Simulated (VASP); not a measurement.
# MgSe (P6_3mc) in VASP: electric field gradients with PBE

Aim: the electric field gradients of MgSe with PBE.

All numbers are computed with VASP 6.6.1; they aren't measurements. Logs are shortened: lines on timing, memory, paths and dates and some standing lists are left out, and cuts for length are marked.

## Step 1: The crystal as given

The structure is hexagonal, space group P6_3mc (No. 186). The conventional cell has a = 4.221 Å, b = 4.221 Å, c = 6.817 Å, α = 90.00°, β = 90.00°, γ = 120.00°. Mg (site symmetry 3m) has 4 Se at 2.57 to 2.58 Å as nearest neighbours. Se (site symmetry 3m) is surrounded by 4 Mg at 2.57 to 2.58 Å.

The cell comes from a database or a generator and needn't be the stable form of this composition.

## Step 2: Electric field gradients, PBE

The input, INCAR:

```
PREC     = Accurate       # precision mode
ENCUT    = 520            # plane-wave cutoff, eV
EDIFF    = 1E-8           # SCF threshold, eV
ISMEAR   = -1             # smearing method
SIGMA    = 0.01           # smearing width, eV
LREAL    = False          # projectors in reciprocal space
LASPH    = True           # aspherical terms in the spheres
NELM     = 100            # most SCF steps
ALGO     = Normal         # electronic algorithm
ISIF     = 2              # what is computed and relaxed
LWAVE    = False          # write WAVECAR
LCHARG   = False          # write CHGCAR
GGA      = PE             # functional
LEFG     = True         
NBANDS   = 16             # bands
```

The input, KPOINTS:

```
Automatic mesh
0
Gamma
  7 7 4
```

The input, POSCAR:

```
MgSe
1.0
    4.2214672133      0.0000000000      0.0000000000
   -2.1107336067      3.6558978480      0.0000000000
    0.0000000000      0.0000000000      6.8167178300
Mg Se
2 2
Direct
    0.6666666667      0.3333333333      0.4983122400
    0.3333333333      0.6666666667      0.9983122400
    0.6666666667      0.3333333333      0.8766877600
    0.3333333333      0.6666666667      0.3766877600
```

Potentials or basis: VASP PAW PBE potentials, release 64 (Mg, Se).

Started as:

```bash
cat potpaw_PBE.64/Mg/POTCAR potpaw_PBE.64/Se/POTCAR > POTCAR
mpirun -np 1 vasp_std > vasp.out
```

OUTCAR:

```text
PREC = Accurate
   ENCUT = 520
   EDIFF = 1E-8
   ISMEAR = -1
   LREAL = False
   LASPH = True
   NELM = 100
   ISIF = 2
   GGA = PE

 ion  position               nearest neighbor table
   1  0.667  0.333  0.498-   4 2.57   4 2.57   4 2.57   3 2.58
   2  0.333  0.667  0.998-   3 2.57   3 2.57   3 2.57   4 2.58
   3  0.667  0.333  0.877-   2 2.57   2 2.57   2 2.57   1 2.58
   4  0.333  0.667  0.377-   1 2.57   1 2.57   1 2.57   2 2.58

  LATTYP: Found a hexagonal cell.
 ALAT       =     4.2214672133
 C/A-ratio  =     1.6147745524

  Lattice vectors:

 A1 = (   4.2214672133,   0.0000000000,   0.0000000000)
 A2 = (  -2.1107336067,   3.6558978480,   0.0000000000)
 A3 = (   0.0000000000,   0.0000000000,   6.8167178300)

Analysis of symmetry for initial positions (statically):
=====================================================================
 Subroutine PRICEL returns:
 Original cell was already a primitive cell.

 Routine SETGRP: Setting up the symmetry group for a
 hexagonal supercell.

 Subroutine GETGRP returns: Found 12 space group operations
 (whereof  6 operations were pure point group operations)
 out of a pool of 24 trial point group operations.

The static configuration has the point symmetry C_3v.
 The point group associated with its full space group is C_6v.

Analysis of symmetry for dynamics (positions and initial velocities):
=====================================================================
 Subroutine PRICEL returns:
 Original cell was already a primitive cell.

 Routine SETGRP: Setting up the symmetry group for a
 hexagonal supercell.

 Subroutine GETGRP returns: Found 12 space group operations
 (whereof  6 operations were pure point group operations)
 out of a pool of 24 trial point group operations.

The dynamic configuration has the point symmetry C_3v.
 The point group associated with its full space group is C_6v.

 Subroutine INISYM returns: Found 12 space group operations
 (whereof  6 operations are pure point group operations),
 and found     1 'primitive' translations

----------------------------------------------------------------------------------------

                                     Primitive cell

  volume of cell :     105.2041

  direct lattice vectors                    reciprocal lattice vectors
     4.221467213  0.000000000  0.000000000     0.236884464  0.136765309  0.000000000
    -2.110733607  3.655897848  0.000000000     0.000000000  0.273530619  0.000000000
     0.000000000  0.000000000  6.816717830     0.000000000  0.000000000  0.146698165

  length of vectors
     4.221467213  4.221467213  6.816717830     0.273530619  0.273530619  0.146698165

  position of ions in fractional coordinates (direct lattice)
     0.666666667  0.333333333  0.498312240
     0.333333333  0.666666667  0.998312240
     0.666666667  0.333333333  0.876687760
     0.333333333  0.666666667  0.376687760

  ion indices of the primitive-cell ions
   primitive index   ion index
                 1           1
                 2           2
                 3           3
                 4           4

----------------------------------------------------------------------------------------

 KPOINTS: Automatic mesh

Automatic generation of k-mesh.
 Grid dimensions read from file:
 generate k-points for:    7    7    4

 Generating k-lattice:

  Cartesian coordinates                     Fractional coordinates (reciprocal lattice)
     0.033840638  0.019537901  0.000000000     0.142857143  0.000000000  0.000000000
     0.000000000  0.039075803  0.000000000     0.000000000  0.142857143  0.000000000
     0.000000000  0.000000000  0.036674541     0.000000000  0.000000000  0.250000000

  Length of vectors
     0.039075803  0.039075803  0.036674541

[... 40 lines left out ...]
   NGX,Y,Z   is equivalent  to a cutoff of  12.60, 12.60, 13.17 a.u.
   NGXF,Y,Z  is equivalent  to a cutoff of  25.20, 25.20, 26.34 a.u.
 SYSTEM =  unknown system
   PREC   = accura    normal or accurate (medium, high low for compatibility)
   ISTART =      0    job   : 0-new  1-cont  2-samecut
   ICHARG =      2    charge: 1-file 2-atom 10-const
   ISPIN  =      1    spin polarized calculation?
   LNONCOLLINEAR =      F non collinear calculations
   LSORBIT =      F    spin-orbit coupling
   LASPH  =      T    aspherical Exc in radial PAW
   ENCUT  =  520.0 eV  38.22 Ry    6.18 a.u.   7.85  7.85 12.67*2*pi/ulx,y,z
   NELM   =    100;   NELMIN=  2; NELMDL= -5     # of ELM steps
   EDIFF  = 0.1E-07   stopping-criterion for ELM
   LREAL  =      F    real-space projection
   EDIFFG = 0.1E-06   stopping-criterion for IOM
   NSW    =      0    number of steps for IOM
   IBRION =     -1    ionic relax: 0-MD 1-quasi-New 2-CG
   NFREE  =      0    steps in history (QN), initial steepest desc. (CG)
   ISIF   =      2    stress and relaxation
   ISYM   =      2    0-nonsym 1-usesym 2-fastsym
   POTIM  = 0.5000    time-step for ionic-motion
   TEBEG  =    0.0;   TEEND  =   0.0 temperature during run
   PSTRESS=    0.0 pullay stress
   NELECT =      16.0000    total number of electrons
   NUPDOWN=      -1.0000    fix difference up-down
   EMIN   =  10.00;   EMAX   =-10.00  energy-range for DOS
   EFERMI =   0.00;   METHOD = LEGACY
   ISMEAR =    -1;   SIGMA  =   0.01  broadening in eV -4-tet -1-fermi 0-gaus
   EFERMI_NEDOS =   21; number of points for ismear=-14 and -15
   IALGO  =     38    algorithm
   IMIX   =      4    mixing-type and parameters
     AMIX     =   0.40;   BMIX     =  1.00
     AMIX_MAG =   1.60;   BMIX_MAG =  1.00
  volume/ion in A,a.u.               =      26.30       177.49
  Fermi-wavevector in a.u.,A,eV,Ry     =   0.873851  1.651338 10.389613  0.763615
  Thomas-Fermi vector in A             =   1.993299
   LORBIT       =      0    0 simple, 1 ext, 2 COOP (PROOUT), +10 PAW based schemes
   GGA     = PE    functional components
   LHFCALC =     F    Hartree Fock is set to
   AEXX    =    0.0000 exact exchange contribution
   IVDW    =     0    specifies the selected vdW correction
   LEPSILON=     F    determine dielectric tensor
   LRPA    =     F    only Hartree local field effects (RPA)
 non-spin polarized calculation
  energy-cutoff  :      520.00
  volume of cell :      105.20
 maximum number of plane-waves:      2860
 NGX is ok and might be reduce to    32
   NGX = 15   NGY = 15   NGZ = 25

 number of electron      16.0000000 magnetization

 Free energy of the ion-electron system (eV)
  ---------------------------------------------------
  ext. energy  EPLUGINS =         0.00000000
  ---------------------------------------------------
  free energy    TOTEN  =       -15.05219647 eV

  energy without entropy =      -15.05219647  energy(sigma->0) =      -15.05219647

 E-fermi :   0.9551     XC(G=0):  -8.1719

 val. band max:        0.7273269326   @ k =   0.0000   0.0000   0.0000
 cond. band min:       3.3857953243   @ k =   0.0000   0.0000   0.0000
 fundamental gap:      2.6584683917
 Fermi energy:         0.9551171744

 k-point     1 :       0.0000    0.0000    0.0000
  band No.  band energies     occupation
      1     -10.9409      2.00000
      2     -10.3616      2.00000
      3      -2.5241      2.00000
      4       0.2273      2.00000
      5       0.2273      2.00000
      6       0.6667      2.00000
[... 433 lines left out ...]
      3      -2.1543      2.00000
      4      -2.1543      2.00000
      5      -1.0819      2.00000
      6      -1.0819      2.00000
[... 8 lines left out ...]
     15       9.1346      0.00000
     16       9.1346      0.00000

------------------------ aborting loop because EDIFF is reached ----------------------------------------

  FORCE on cell =-STRESS in cart. coord.  units (eV):
  Direction    XX          YY          ZZ          XY          YZ          ZX
  --------------------------------------------------------------------------------------
  -------------------------------------------------------------------------------------
  Total        0.7100008      0.7100008      0.6952809     -0.0000000      0.0000000      0.0000000
  in kB       10.8127620     10.8127620     10.5885894     -0.0000000      0.0000000      0.0000000
  external PRESSURE =      10.7380378 kB  Pullay stress =       0.0000000 kB

 VOLUME and BASIS-vectors are now :
 -----------------------------------------------------------------------------
  energy-cutoff  :      520.00
  volume of cell :      105.20
      direct lattice vectors                 reciprocal lattice vectors
     4.221467213  0.000000000  0.000000000     0.236884464  0.136765309  0.000000000
    -2.110733607  3.655897848  0.000000000     0.000000000  0.273530619  0.000000000
     0.000000000  0.000000000  6.816717830     0.000000000  0.000000000  0.146698165

 POSITION                                       TOTAL-FORCE (eV/Angst)
 -----------------------------------------------------------------------------------
      2.11073      1.21863      3.39685         0.000000     -0.000000     -0.010228
     -0.00000      2.43727      6.80521        -0.000000      0.000000     -0.010228
      2.11073      1.21863      5.97613         0.000000      0.000000      0.010228
     -0.00000      2.43727      2.56777        -0.000000      0.000000      0.010228
 -----------------------------------------------------------------------------------
    total drift:                               -0.000000     -0.000000     -0.000297

  FREE ENERGIE OF THE ION-ELECTRON SYSTEM (eV)
  ---------------------------------------------------
  free  energy   TOTEN  =       -15.0521964704 eV

  energy  without entropy=      -15.0521964704  energy(sigma->0) =      -15.05219647

 Electric field gradients (V/A^2)
---------------------------------------------------------------------
 ion       V_xx      V_yy      V_zz      V_xy      V_xz      V_yz
---------------------------------------------------------------------
   1      -0.406    -0.406     0.811     0.000    -0.000     0.000
   2      -0.406    -0.406     0.811     0.000     0.000    -0.000
   3       0.469     0.469    -0.938    -0.000    -0.000     0.000
   4       0.469     0.469    -0.938    -0.000     0.000    -0.000
---------------------------------------------------------------------

 Electric field gradients after diagonalization (V/A^2)
 (convention: |V_zz| > |V_xx| > |V_yy|)
----------------------------------------------------------------------
 ion       V_xx      V_yy      V_zz     asymmetry (V_yy - V_xx)/ V_zz
----------------------------------------------------------------------
   1      -0.406    -0.406     0.811       0.000
   2      -0.406    -0.406     0.811       0.000
   3       0.469     0.469    -0.938       0.000
   4       0.469     0.469    -0.938       0.000
----------------------------------------------------------------------

           NMR quadrupolar parameters

 Cq : quadrupolar parameter    Cq=e*Q*V_zz/h
 eta: asymmetry parameters     (V_yy - V_xx)/ V_zz
 Q  : nuclear electric quadrupole moment in mb (millibarn)
----------------------------------------------------------------------
 ion       Cq(MHz)       eta       Q (mb)
----------------------------------------------------------------------
   1       0.002       0.000       1.000
   2       0.002       0.000       1.000
   3      -0.002       0.000       1.000
   4      -0.002       0.000       1.000
----------------------------------------------------------------------
```

Wall time 34 s (1 thread of Intel Xeon Platinum 8375C at 2.90GHz (Ice Lake), shared host); peak memory 0.24 GiB.

What came out:

```
Free energy            : -15.0522 eV
Pressure               : 1.1 GPa
Largest force          : 0.010 eV/Å
Band gap on the k mesh : 2.66 eV, direct
```

Forces on the atoms (eV/Å):
```
Mg   0.000  0.000 -0.010
Mg   0.000  0.000 -0.010
Se   0.000  0.000  0.010
Se   0.000  0.000  0.010
```

Electric field gradients, principal values (V/Å²):
| atom | Vxx | Vyy | Vzz |
| --- | --- | --- | --- |
| 1 Mg | -0.406 | -0.406 | 0.811 |
| 2 Mg | -0.406 | -0.406 | 0.811 |
| 3 Se | 0.469 | 0.469 | -0.938 |
| 4 Se | 0.469 | 0.469 | -0.938 |

PBE gaps usually lie below the measured ones, often by a third to a half.
